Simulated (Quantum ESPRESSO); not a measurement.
TaC:

```
CELL_PARAMETERS angstrom
0.00000 2.22300 2.22300
2.22300 0.00000 2.22300
2.22300 2.22300 0.00000
ATOMIC_POSITIONS crystal
Ta 0.00000 0.00000 0.00000
C 0.50000 0.50000 0.50000
```

Base run:

| Property | Result |
| --- | --- |
| Program | Quantum ESPRESSO 7.5 |
| Functional | LDA |
| Potentials or basis | SSSP 1.3 efficiency PBE |
| Cutoff | 748 eV |
| Density cutoff | 5987 eV |
| k mesh | 10 × 10 × 10 |
| Occupations | fermi-dirac, width 0.05 eV |
| Spin | no spin polarisation |
| Hubbard terms | Ta d U = 3 eV |

Its results: band gap on the k mesh none (metal or under the smearing width); pressure -3.9 GPa.

Problem. The run is repeated on the same cell with these changes: hubbard terms from Ta d U = 3 eV to Ta d U = 5 eV. What comes out?

Solution. Band gap on the k mesh none (metal or under the smearing width); pressure -2.0 GPa.

Caveats: the potentials were made for another functional, which shifts forces and pressure; U without spin polarisation on a metal has little footing; the U is typed as a test and isn't derived for this compound.

Of two timed runs behind this (LDA+U single point; inputs of 2 atoms), the shorter took 22 s of wall time and the longer 26 s, on one thread of Arm Neoverse V1. Launch command: `OMP_NUM_THREADS=1 pw.x -in pw.in > pw.out`. The hosts were shared with other jobs, which can slow a run.
